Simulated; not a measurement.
Input and command of a plane-wave DFT calculation:

```yaml
crystal:
  lattice:
    - [-1.977571, 1.977571, 4.491512]
    - [1.977571, -1.977571, 4.491512]
    - [1.977571, 1.977571, -4.491512]
  atoms:
    - { symbol: Ti, position: [0.75, 0.25, 0.5] }
    - { symbol: Ti, position: [0.25, 0.75, 0.5] }
    - { symbol: Ti, position: [0.5, 0.5, 0.0] }
    - { symbol: Nb, position: [0.0, 0.0, 0.0] }
basis:
  ecutwfc: 420
kpoints:
  mp_grid: { grid: [6, 6, 6] }
hamiltonian:
  xc: pbe
scf:
  occupations: { method: gaussian, width: 0.1 }
  lower_state_search: "off"
output:
  forces: true
  stress: true
  eigenvalues: true
```

```bash
dft run input.yaml --threads 1 --pin off --max-ram 2560MiB --backend cpu --events-out ev --progress --plain --runs-dir out
```

Processor: Intel(R) Xeon(R) 6975P-C (Granite Rapids), 1 thread, on a host shared with other jobs.

Problem. Estimate time, memory and problem size.

Solution. About 1.8 s on 1 thread of Intel(R) Xeon(R) 6975P-C (Granite Rapids), with other jobs on the host, peak memory 0.42 GiB. It solves 30 bands at 30 k points (the mesh reduced by the symmetry that the task leaves, which can be less than the crystal's) with about 1371 plane waves, in 6 SCF iterations.
